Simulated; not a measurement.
# CaAs2Pd2 (I4/mmm): reference runs

How does CaAs2Pd2 come out in PBEsol? The cell is run as given and disturbed.

All numbers are computed with an electronic-structure code; they aren't measurements. Logs are shortened: lines on timing, memory, paths and dates and some standing lists are left out, and cuts for length are marked.

## (1) The crystal as given

The structure is tetragonal, space group I4/mmm (No. 139). Conventional cell: a = 4.310 Å, b = 4.310 Å, c = 10.227 Å, α = 90.00°, β = 90.00°, γ = 90.00°. Pd (site symmetry -4m2) has 4 As at 2.53 Å as nearest neighbours. Around As (site symmetry 4mm) lie 1 As at 2.46 Å and 4 Pd at 2.53 Å. Around Ca (site symmetry 4/mmm) lie 8 As at 3.29 Å and 8 Pd at 3.34 Å.

The cell is a database's computed one.

## (2) Single point, PBEsol

Contents of input.yaml:

```yaml
crystal:
  lattice:
    - [-2.1548951894, 2.1548951894, 5.1133625126]
    - [2.1548951894, -2.1548951894, 5.1133625126]
    - [2.1548951894, 2.1548951894, -5.1133625126]
  atoms:
    - { symbol: Pd, position: [0.25, 0.75, 0.5] }
    - { symbol: Pd, position: [0.75, 0.25, 0.5] }
    - { symbol: As, position: [0.62025268, 0.62025268, 0.0] }
    - { symbol: As, position: [0.37974732, 0.37974732, 0.0] }
    - { symbol: Ca, position: [0.0, 0.0, 0.0] }
hamiltonian:
  xc: pbesol
  pseudopotentials: { kind: paw }
kpoints:
  mp_grid: { grid: [9, 9, 9] }
scf:
  occupations: { method: fermi_dirac, width: 0.05 }
output:
  forces: true
  stress: true
  eigenvalues: true
```

Potentials or basis: built-in PAW.

Launch:

```
dft run input.yaml --threads 2 --pin off --max-ram 5632MiB --backend cpu --events-out ev --progress --plain --runs-dir out
```

Standard output:

```text
Warning: RAYON_NUM_THREADS=2 ignored (pool sized by the plan → 2); use --threads N
Engine: dft, aarch64-unknown-linux-gnu
Pseudopotentials: kind: paw
Pseudopotential: Pd, paw, valence charge 18, recommended cutoff 420 eV (normal), Pd.paw
Pseudopotential: As, paw, valence charge 15, recommended cutoff 420 eV (normal), As.paw
Pseudopotential: Ca, paw, valence charge 10, recommended cutoff 420 eV (normal), Ca.paw
Functional definition: PBEsol
  exchange = pbesol_x
  correlation = pbesol_c
Crystal: 5 atoms, lattice volume = 94.977 Å³
Basis set: ecut = 420 eV, 1857 PW (Γ), exchange–correlation on 80×80×80 points (8 copies of the dense FFT grid, shifted against one another)
Bands: 46, of which v1, the nominal top of the filled ones, is band 38 counted from 1 (37 counted from 0)
Symmetry: 16 space group operations
Space group: I4/mmm (ITA 139), of the structure as read, at distance tolerance 4.6e-5 Å
k-points: 75 of 729
Non-local potential: Pd, projectors of the file, l = 0: 2, l = 1: 2, l = 2: 2, l = 3: 1
Non-local potential: As, projectors of the file, l = 0: 2, l = 1: 2, l = 2: 3, l = 3: 1
Non-local potential: Ca, projectors of the file, l = 0: 3, l = 1: 2, l = 2: 2
PAW form: soft (Blöchl's): semilocal exchange-correlation on the pseudo side does not see the compensation charge
PAW frozen core: Pd, regenerated for the run's functional, and the local potential with it (the file was generated under x = pbe(κ = 0.804, μ = 0.2195149727645171), c = pbe(β = 0.06672455060314922))
PAW frozen core: As, regenerated for the run's functional, and the local potential with it (the file was generated under x = pbe(κ = 0.804, μ = 0.2195149727645171), c = pbe(β = 0.06672455060314922))
PAW frozen core: Ca, regenerated for the run's functional, and the local potential with it (the file was generated under x = pbe(κ = 0.804, μ = 0.2195149727645171), c = pbe(β = 0.06672455060314922))
PAW one-centre angular grid: Pd, 590 points (default); XC on 64 Gauss nodes
PAW one-centre angular grid: As, 590 points (default); XC on 64 Gauss nodes
PAW one-centre angular grid: Ca, 110 points (default); XC on 64 Gauss nodes
Initial density: superposition of atomic densities (neutral atoms: chi_scale 0, normalization atom), corrected by the library's trained network
Initial wavefunctions: pseudopotential atomic-orbital guess
Functional: x = pbesol(κ = 0.804, μ = 0.12345679012345678), c = pbesol(β = 0.046)
SCF iter   1: F=—  HF=-25236.894869 eV  |F-HF|=—  |Δ(HF+E_count)|=         —  Δρ=5.98e-3  dr2=3.42e-2  ethr=1.77e-3  ⟨swp⟩=6.8  Hψ=13766  notcnv=0  defer=18
preconditioner: auto → Kerker (q_TF=auto, 2.629 Å⁻¹)  [metal: Δε(μ)=0.015 eV  Ē_g=10.295 eV  σ=0.050 eV  W_gap=0.07  n_scr=32 (ndim 8)  ℏωp=23.5 eV  f_vac=0.000  D(μ)=2.42/eV (n_scr^D=14)]
SCF iter   2: F=—  HF=-25236.887863 eV  |F-HF|=—  |Δ(HF+E_count)|=   7.01e-3  Δρ=2.42e-3  dr2=6.60e-3  ethr=4.50e-5  ⟨swp⟩=2.3  Hψ=5830  notcnv=0  defer=153
SCF iter   3: F=—  HF=-25236.886620 eV  |F-HF|=—  |Δ(HF+E_count)|=   1.24e-3  Δρ=6.61e-4  dr2=5.37e-4  ethr=8.68e-6  ⟨swp⟩=2.0  Hψ=4207  notcnv=0  defer=153
SCF iter   4: F=—  HF=-25236.886556 eV  |F-HF|=—  |Δ(HF+E_count)|=   6.44e-5  Δρ=2.43e-4  dr2=1.20e-4  ethr=7.06e-7  ⟨swp⟩=3.0  Hψ=6292  notcnv=0  defer=153
SCF iter   5: F=—  HF=-25236.886532 eV  |F-HF|=—  |Δ(HF+E_count)|=   2.39e-5  Δρ=1.00e-4  dr2=2.21e-5  ethr=1.58e-7  ⟨swp⟩=2.1  Hψ=5472  notcnv=0  defer=153
SCF iter   6: F=—  HF=-25236.886532 eV  |F-HF|=—  |Δ(HF+E_count)|=   1.46e-7  Δρ=3.55e-5  dr2=2.24e-6  ethr=2.91e-8  ⟨swp⟩=2.2  Hψ=4848  notcnv=0  defer=153
SCF iter   7: F=—  HF=-25236.886531 eV  |F-HF|=—  |Δ(HF+E_count)|=   6.83e-7  Δρ=1.48e-5  dr2=7.74e-7  ethr=2.95e-9  ⟨swp⟩=2.0  Hψ=5426  notcnv=0  defer=153
SCF iter   8: F=-25236.886531 eV  HF=-25236.886531 eV  |F-HF|=6.32e-8  |Δ(HF+E_count)|=   1.70e-7  Δρ=4.86e-6  dr2=7.83e-8  ethr=1.32e-10  ⟨swp⟩=7.2  Hψ=14026  notcnv=0
SCF 1 converged in 8 iterations: F = -25236.886531 eV  dr2 = 7.83e-8
SCF converged after 8 iterations
Free energy (F): -25236.886531 eV
Harris-Foulkes:  -25236.886531 eV  (|F-HF|=6.32e-8)
Internal energy: -25236.867497 eV  (E = F + TS)
E sigma→0 (E₀):  -25236.877014 eV
Entropy (-TS):   -0.019033 eV (-3.807 meV/atom)
Fermi energy:    13.616628 eV
--- Per-component energies (eV) ---
  E_band       = -980.937632
  E_kinetic    = 1515.040428
  E_local      = -9006.925724  (includes V_loc(G=0)·N_el)
  E_nonlocal   = -830.328326
  E_hartree    = 4181.413419
  E_xc         = -629.894229
  E_vxc        = -753.086826  (∫ρ·V_xc dr)
  E_paw        = -11796.556528  (= ΣΔE_a)
  E_vpaw       = -268.478841  (= ΣTr[D̂ρ^β])
  E_aug_tail   = 0.000436  (compensation charges beyond the density's cutoff)
  E_ewald      = -8672.273673
  E_core_change = 2.656700  (= ΣΔE_core)
  E_smearing   = -0.019033  (= −TS)
  E_closure    = 0.000000  (closes the sum)
  Σ components = -25236.886531   (vs F -25236.886531, Δ=0.00e0)
--- Forces (eV/Å), atoms counted from 1 ---
  atom   1  Pd     0.00000000     0.00000000     0.00000000
  atom   2  Pd     0.00000000     0.00000000     0.00000000
  atom   3  As     0.00000000     0.00000000     0.24176769
  atom   4  As     0.00000000     0.00000000    -0.24176769
  atom   5  Ca    -0.00000000     0.00000000     0.00000000
  max |Σ_I F_I| component: 5.55e-17 eV/Å
--- Stress (GPa, compression-positive) ---
       -2.743392       0.000000       0.000000
        0.000000      -2.743392      -0.000000
        0.000000       0.000000      -2.509093
  P = ⅓ Tr σ = -2.6653 GPa (-26.653 kbar)
--- Band table (eV; the first three rows and the last of 75) ---
  k-point 0: bands = ["-70.9349", "-70.9258", "-36.7398", "-36.7398", "-36.7280", "-36.7142", "-36.6725", "-36.6725", "-27.3441", "-22.5292", "-22.4711", "-22.4711", "-22.4324", "-22.4324", "-22.4146", "-22.3967", "-22.3940", "-22.3920", "-22.3871", "-8.4473", "-8.4473", "-8.4285", "0.4350", "3.1764", "7.0552", "8.5279", "8.5279", "9.2787", "9.7017", "10.2210", "10.2210", "11.0220", "11.0441", "11.4343", "12.2904", "12.2904", "12.3357", "14.0658", "14.0658", "14.4001", "15.1451", "17.0011", "17.4170", "17.6130", "17.9141", "18.5162"]
  k-point 1: bands = ["-70.9343", "-70.9264", "-36.7408", "-36.7312", "-36.7272", "-36.7149", "-36.6813", "-36.6717", "-27.3438", "-22.5292", "-22.4712", "-22.4711", "-22.4326", "-22.4325", "-22.4146", "-22.3967", "-22.3939", "-22.3920", "-22.3872", "-8.4525", "-8.4507", "-8.4277", "0.5328", "3.1846", "7.1961", "8.3284", "8.6085", "9.4104", "9.5911", "10.0538", "10.4952", "10.9664", "10.9785", "11.2842", "11.5051", "12.1154", "12.8089", "13.2874", "13.6454", "15.4504", "15.6543", "17.1734", "17.2941", "17.7137", "18.3486", "18.7054"]
  k-point 2: bands = ["-70.9330", "-70.9277", "-36.7431", "-36.7250", "-36.7169", "-36.7095", "-36.7037", "-36.6698", "-27.3429", "-22.5291", "-22.4717", "-22.4713", "-22.4331", "-22.4327", "-22.4146", "-22.3967", "-22.3934", "-22.3919", "-22.3873", "-8.4638", "-8.4594", "-8.4258", "0.7691", "3.2083", "7.4445", "8.1497", "8.8160", "9.4023", "9.5233", "9.6999", "10.7461", "10.8000", "10.9799", "11.0092", "11.0514", "11.6555", "12.5849", "12.9459", "13.2302", "16.2214", "16.7682", "16.9200", "17.4847", "17.5618", "18.2026", "18.4539"]
  k-point 74: bands = ["-70.9346", "-70.9261", "-36.7379", "-36.7378", "-36.7277", "-36.7145", "-36.6746", "-36.6745", "-27.3437", "-22.5291", "-22.4711", "-22.4709", "-22.4326", "-22.4325", "-22.4147", "-22.3981", "-22.3925", "-22.3913", "-22.3878", "-8.4519", "-8.4464", "-8.4340", "0.9907", "2.2442", "7.5366", "8.8114", "8.8476", "9.3653", "9.4864", "9.5909", "9.6300", "10.6696", "11.3554", "11.5704", "11.7438", "12.5039", "13.3451", "14.1165", "15.1930", "15.7862", "15.9922", "16.1381", "16.8058", "16.8726", "17.4058", "17.5360"]
```

It took 8.4 s on 2 threads of Arm Neoverse V2, shared host; peak memory 0.54 GiB.

Results:

| Property | Result |
| --- | --- |
| Free energy | -25236.8865 eV |
| Pressure | -2.7 GPa |
| Largest force | 0.242 eV/Å |
| Band gap on the k mesh | none (metal or under the smearing width) |

Forces on the atoms (eV/Å):
```
Pd   0.000  0.000  0.000
Pd   0.000  0.000  0.000
As   0.000  0.000  0.242
As   0.000  0.000 -0.242
Ca   0.000  0.000  0.000
```

Stress tensor (GPa, compression positive):
```
-2.74  0.00  0.00
 0.00 -2.74  0.00
 0.00  0.00 -2.51
```

Caveat: the PAW data sets come from PBE, with cores solved anew for the run's functional, which leaves a small shift of forces and pressure.

## (3) Single point, PBEsol (atoms moved at random, drawn with an rms of 0.05 Å)

Contents of input.yaml:

```yaml
crystal:
  lattice:
    - [-2.1548951894, 2.1548951894, 5.1133625126]
    - [2.1548951894, -2.1548951894, 5.1133625126]
    - [2.1548951894, 2.1548951894, -5.1133625126]
  atoms:
    - { symbol: Pd, position: [0.254404, 0.752431, 0.499898] }
    - { symbol: Pd, position: [0.7491, 0.247908, 0.490608] }
    - { symbol: As, position: [0.613815, 0.611132, -0.015759] }
    - { symbol: As, position: [0.364998, 0.381862, -0.016629] }
    - { symbol: Ca, position: [-0.004163, -0.002862, 0.00039] }
hamiltonian:
  xc: pbesol
  pseudopotentials: { kind: paw }
kpoints:
  mp_grid: { grid: [9, 9, 9] }
scf:
  occupations: { method: fermi_dirac, width: 0.05 }
output:
  forces: true
  stress: true
  eigenvalues: true
```

Potentials or basis: built-in PAW.

Launch:

```
dft run input.yaml --threads 2 --pin off --max-ram 5632MiB --backend cpu --events-out ev --progress --plain --runs-dir out
```

Standard output:

```text
Warning: RAYON_NUM_THREADS=2 ignored (pool sized by the plan → 2); use --threads N
[... 1 set-up line as earlier in the session ...]
[... 74 lines left out ...]
  k-point 1: bands = ["-70.9254", "-70.9164", "-36.7438", "-36.7250", "-36.7126", "-36.7048", "-36.6684", "-36.6555", "-27.3393", "-22.5438", "-22.4881", "-22.4877", "-22.4289", "-22.4288", "-22.4239", "-22.4184", "-22.4146", "-22.3790", "-22.3738", "-8.4500", "-8.4479", "-8.4240", "0.4976", "3.2140", "7.1815", "8.3287", "8.6073", "9.4259", "9.6094", "10.0805", "10.5105", "10.9422", "10.9879", "11.3037", "11.5155", "12.1373", "12.8195", "13.2448", "13.6096", "15.4314", "15.6429", "17.1682", "17.2977", "17.6993", "18.3414", "18.7308"]
  k-point 2: bands = ["-70.9242", "-70.9176", "-36.7441", "-36.7165", "-36.7140", "-36.6957", "-36.6865", "-36.6542", "-27.3384", "-22.5438", "-22.4884", "-22.4880", "-22.4293", "-22.4290", "-22.4237", "-22.4184", "-22.4145", "-22.3787", "-22.3738", "-8.4614", "-8.4566", "-8.4221", "0.7297", "3.2369", "7.4363", "8.1421", "8.8092", "9.4201", "9.5554", "9.7201", "10.7243", "10.8041", "10.9704", "11.0339", "11.0740", "11.6849", "12.5506", "12.9590", "13.2113", "16.2050", "16.7553", "16.9113", "17.4654", "17.6099", "18.2284", "18.4584"]
  k-point 364: bands = ["-70.9235", "-70.9182", "-36.7414", "-36.7219", "-36.7160", "-36.6940", "-36.6821", "-36.6562", "-27.3379", "-22.5438", "-22.4888", "-22.4881", "-22.4296", "-22.4292", "-22.4236", "-22.4184", "-22.4145", "-22.3786", "-22.3738", "-8.4722", "-8.4560", "-8.4217", "0.9175", "3.1105", "7.7002", "8.2803", "8.6606", "9.2573", "9.5053", "9.9104", "10.4464", "10.6037", "10.7272", "10.8484", "11.2094", "11.5190", "12.4914", "13.1607", "13.5664", "15.4264", "16.8156", "17.2652", "17.4513", "17.9562", "18.0329", "18.3879"]
```

Run time: 73 s. Hardware: 2 threads of Arm Neoverse V2, shared host; peak memory 1.2 GiB.

Results:

```
Free energy            : -25236.8594 eV
Pressure               : -2.7 GPa
Largest force          : 0.474 eV/Å
Band gap on the k mesh : none (metal or under the smearing width)
```

Forces on the atoms (eV/Å):
```
Pd   0.032 -0.109 -0.130
Pd  -0.071 -0.256 -0.158
As   0.124  0.131  0.438
As  -0.033  0.334 -0.320
Ca  -0.052 -0.101  0.170
```

Stress tensor (GPa, compression positive):
```
-2.95  0.03 -0.25
 0.03 -2.82  0.28
-0.25  0.28 -2.24
```

Levels at points of the mesh, in eV from the Fermi level:
```tsv
k point	band 36	band 37	band 38	band 39	band 40	band 41
(0.00, 0.00, 0.00)	-1.30	-1.26	0.36	0.40	0.82	1.53
```

Caveat: the PAW data sets come from PBE, with cores solved anew for the run's functional, which leaves a small shift of forces and pressure.
